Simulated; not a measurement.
This was printed by a script on the program, Python API, for a convergence test of the plane-wave cutoff of ZrN, space group P6_3/mmc. What did the script look like? Settings (first run): PBEsol, PAW, cutoff 250 eV, 9×9×5 k-points, Methfessel-Paxton smearing of 0.05 eV. The script varies cutoff (eV): 250, 300, 350, 400.

```
Zr N
1.0
     3.18725    0.00000    0.00000
    -1.59362    2.76024    0.00000
     0.00000    0.00000    5.49017
Zr N
2 2
Direct
  0.33333 0.66667 0.25000
  0.66667 0.33333 0.75000
  0.00000 0.00000 0.00000
  0.00000 0.00000 0.50000
```

```console
$ python run_ecut.py
  cutoff (eV)    F/atom (eV)    iterations    plane waves
-------------  -------------  ------------  -------------
          250     -2254.7730             7            405
          300     -2255.2814             6            549
          350     -2255.4053             6            713
          400     -2255.4312             6            893
250: +658.19 meV/atom
300: +149.82 meV/atom
350: +25.88 meV/atom
```

The script that was run (others could print the same):

`run_ecut.py`
```python
import warnings

import dft as az
from tabulate import tabulate

XC = 'pbesol'
KMESH = (9, 9, 5)
SMEARING = 'methfessel_paxton'
SIGMA = 0.05


def main() -> None:
    warnings.simplefilter('ignore', az.DeckWarning)

    crystal = (
        az.Lattice.of((3.187246, 0.0, 0.0), (-1.593623, 2.760236, 0.0), (0.0, 0.0, 5.490171))
        .atom('Zr', (1 / 3, 2 / 3, 0.25))
        .atom('Zr', (2 / 3, 1 / 3, 0.75))
        .atom('N', (0.0, 0.0, 0.0))
        .atom('N', (0.0, 0.0, 0.5))
    )

    setup = (
        crystal.calculation()
        .functional(XC)
        .kpoints(mesh=KMESH)
        .occupations(SMEARING, width=SIGMA)
    )

    rows = []
    for value in [250, 300, 350, 400]:
        data = setup.basis(value).run().report
        rows.append((value, data['free_energy_ev'] / len(data['lattice']['sites']), data['n_iterations'], data['n_pw']))

    print(tabulate(rows, headers=['cutoff (eV)', 'F/atom (eV)', 'iterations', 'plane waves'], floatfmt='.4f', tablefmt='simple'))

    for row in rows[:-1]:
        shift = 1000 * (row[1] - rows[-1][1])
        print(f'{row[0]}: {shift:+.2f} meV/atom' + ('  (within 1 meV)' if abs(shift) < 1 else ''))


if __name__ == '__main__':
    main()
```

Notes:
- The run is spin-unpolarised.
- The mesh is modest for a metal, so energies can be off by several to tens of meV an atom and pressures by half a GPa or more; differences at equal mesh fare better.
- This cell is a computed structure, which may not be the phase found in nature.
- Shifts are counted from the last row, which is itself no proven limit.
- The script silences the warnings on its input, which a real study should read.
- Run time: 4.9 s on 1 thread of Arm Neoverse V2 (shared host), peak memory 0.38 GiB.
